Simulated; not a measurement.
ZrTiN2:

```
Zr Ti N
1.0
     1.57391    0.90870    5.11815
    -1.57391    0.90870    5.11815
     0.00000   -1.81740    5.11815
Zr Ti N
1 1 2
Direct
  0.50000 0.50000 0.50000
  0.00000 0.00000 0.00000
  0.25633 0.25633 0.25633
  0.74367 0.74367 0.74367
```

The cell comes from a database or a generator and needn't be the stable form of this composition.

| Property | Result |
| --- | --- |
| Program | unnamed code |
| Task | single point |
| Functional | PBE |
| Potentials or basis | built-in PAW |
| Cutoff | 420 eV (not typed: the program's choice for these potentials) |
| k mesh | 10 × 10 × 10 |
| Occupations | fermi-dirac, width 0.05 eV |
| Spin | no spin polarisation |

On this cell: pressure -2.8 GPa; largest force 0.203 eV/Å; band gap on the k mesh none (metal or under the smearing width).

The same run follows on a disturbed copy (atoms moved at random, drawn with an rms of 0.05 Å):

```
Zr Ti N
1.0
     1.57391    0.90870    5.11815
    -1.57391    0.90870    5.11815
     0.00000   -1.81740    5.11815
Zr Ti N
1 1 2
Direct
  0.49288 0.51811 0.49987
  0.99447 0.00487 0.99891
  0.26450 0.25970 0.24619
  0.75906 0.75190 0.73008
```

Q: What does the disturbed cell give?

A: The energy (extrapolated to zero smearing) moves by +8.5 meV/atom; pressure -1.8 GPa; largest force 0.742 eV/Å; band gap on the k mesh none (metal or under the smearing width).

Forces on the atoms (eV/Å):
```
Zr   0.517  0.298 -0.442
Ti   0.231  0.268  0.339
N   -0.395 -0.206  0.168
N   -0.352 -0.360 -0.064
```

Stress tensor (GPa, compression positive):
```
-1.49  0.04  0.03
 0.04 -2.01  0.22
 0.03  0.22 -1.96
```

Of two timed runs behind this (PBE single point; inputs of 4 atoms), the shorter took 3.1 s of wall time and the longer 15 s, on 2 threads of Arm Neoverse V2. Launch command: `dft run input.yaml --threads 2 --pin off --max-ram 5120MiB --backend cpu --events-out ev --progress --plain --runs-dir out`. The hosts were shared, so the times are rough. The program was a development build.
